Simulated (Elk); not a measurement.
Mn, DFT, PBEsol, all-electron APW+lo, Dirac cores, scalar-relativistic bands (Elk 11.2.3 with local patches), run on 1 thread of Arm Neoverse N1 on a shared host.

The cell is the one relaxed in the Materials Project (mp-2647025), not relaxed further here; entries there can be hypothetical. The listed cell was then made from it by scaling, straining or moving an atom.

Command: `OMP_NUM_THREADS=1 elk`

```
tasks
  0
  110
  115
  195

xctype
  22

rgkmax
  8

gmaxvr
  18

lmaxapw
  8

lmaxo
  8

lmaxi
  3

nrmtscf
  2.5

nempty
  4

epspot
  1e-06

epsengy
  0.0001

maxscl
  60

swidth
  0.0005

stype
  3

lradstp
  4

mixtype
  3

hmaxvr
  6

tforce
  .false.

lorbcnd
  .true.

autolinengy
  .true.

sppath
  './'

avec
  4.72449339009 0.00000000000 0.00000000000
  -2.36224669503 4.09153129583 0.00000000000
  0.00000000000 0.00000000000 7.65879413666

atoms
  1
  'Mn.in'
  2
  0.666666666667 0.333333333333 0.750000000000   0.000 0.000 0.000
  0.333333333333 0.666666666667 0.250000000000   0.000 0.000 0.000

ngridk
  12 12 7
```

Muffin-tin radii: Mn 1.94 bohr.

Q: How large is the problem that the program sets up?

A: 76 irreducible k-points, a basis of 359 functions at the first k-point.

Q: About how long does it take, and how much memory does it use?

A: 88 s of wall time for 15 SCF iterations, with a peak of 0.09 GiB. Times on shared machines scatter by tens of per cent.
